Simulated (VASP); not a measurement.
Runs of VASP 6.6.1 on Cs2InAgBr6. Symmetry: Fm-3m, No. 225, cubic system. Conventional cell: a = 11.224 Å, b = 11.224 Å, c = 11.224 Å, α = 90.00°, β = 90.00°, γ = 90.00°. Cs (site symmetry -43m) is surrounded by 12 Br at 3.97 Å. In (site symmetry m-3m) is surrounded by 6 Br at 2.74 Å. Ag (site symmetry m-3m) has 6 Br at 2.87 Å as nearest neighbours. Br (site symmetry 4mm) is surrounded by 1 In at 2.74 Å and 1 Ag at 2.87 Å. The cell comes from a database or a generator and needn't be the stable form of this composition.

```tsv
task	level	potentials or basis	spin	cell	cutoff (eV)	k mesh for the DOS	occupations for the DOS	pressure (GPa)	largest force (eV/Å)
relaxation of cell and atoms	PBEsol	VASP PAW PBE potentials, release 64 (Cs_sv, In_d, Ag, Br)	off	relaxed	600	-	-	0.0	0.01
band structure	PBEsol	VASP PAW PBE potentials, release 64 (Cs_sv, In_d, Ag, Br)	SOC, no magnetisation	Fm-3m, 32.53 Å³/atom	520	-	-	0.0	0.01
band structure	LDA	VASP PAW LDA potentials, release 64 (Cs_sv, In_d, Ag, Br)	off	Fm-3m, 32.53 Å³/atom	520	-	-	(a)	0.02
band structure	PBEsol	VASP PAW PBE potentials, release 64 (Cs_sv, In_d, Ag, Br)	off	Fm-3m, 32.53 Å³/atom	520	-	-	0.0	-
```

Alike in all rows: k mesh 6 × 6 × 6; smearing methfessel-paxton 0.1 eV.

Estimate the missing entries.

(a) -1.6.

Caveats: the PAW data sets were made with another functional, which shifts forces and pressure a little (some runs).

Wall times with 10 atoms in the input: PBEsol cell relaxation, 6.3 min; LDA band structure, 13 min; PBEsol band structure, 14 min; PBEsol band structure with spin-orbit coupling, 62 min. They ran on 4 MPI ranks of AMD EPYC 9R45 (Zen 5). Launch command of the longest: `mpirun -np 4 vasp_ncl > vasp.out`. This isn't a like-for-like benchmark. The hosts were shared with other jobs, which can slow a run.
